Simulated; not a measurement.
## Mo2N and the effect of the pressure

The cell as given:

```cif
data_structure
_symmetry_space_group_name_H-M 'R-3m:H'
_symmetry_Int_Tables_number 166
_cell_length_a 2.8816
_cell_length_b 2.8816
_cell_length_c 15.0063
_cell_angle_alpha 90.000
_cell_angle_beta 90.000
_cell_angle_gamma 120.000
_cell_volume 107.91
loop_
_atom_site_label
_atom_site_type_symbol
_atom_site_symmetry_multiplicity
_atom_site_Wyckoff_symbol
_atom_site_fract_x
_atom_site_fract_y
_atom_site_fract_z
_atom_site_occupancy
Mo1 Mo 6 c 0.00000 0.00000 0.75711 1
N1 N 3 a 0.00000 0.00000 0.00000 1
```

The cell comes from a database or a generator and needn't be the stable form of this composition.

Kept alike: task relaxation of cell and atoms; functional PBEsol; k mesh 11 × 11 × 11; occupations fermi-dirac, width 0.05 eV; no spin polarisation. Program: an electronic-structure code, all-electron LAPW, scalar-relativistic. The mesh is that of the run's cell of 3 atoms. No spin-orbit coupling.

```tsv
pressure, P (GPa)	volume (Å³/atom)
0	11.744
5	11.573
10	?
20	11.129
30	10.877
```

The relaxations keep at least the cell's symmetry (R-3m). The runs follow the start's structure, whether or not it is the stable one at these pressures. P is the pressure aimed at, which the runs meet within some hundredths to tenths of a GPa.

Problem. Fit the rows shown and predict the run at 10 GPa.

Solution. Murnaghan's form V = V0 (1 + B′P/B0)^(-1/B′) through the rows shown has V0 = 11.7439, B0 = 330.9 GPa and B′ = 4.26 (largest miss 0.0002); at P = 10 it gives 11.415 Å³/atom. The run gave: volume 11.415 Å³/atom.

Run times: 5 timed runs behind this (PBEsol cell relaxation; inputs of 3 atoms) took 2 to 2.4 min of wall time each (median 2.1 min), on 2 threads of Arm Neoverse V2. Launch command: `dft run input.yaml --threads 2 --pin off --max-ram 8192MiB --backend cpu --events-out ev --progress --plain --runs-dir out`. The hosts were shared with other jobs. The program was a development build.
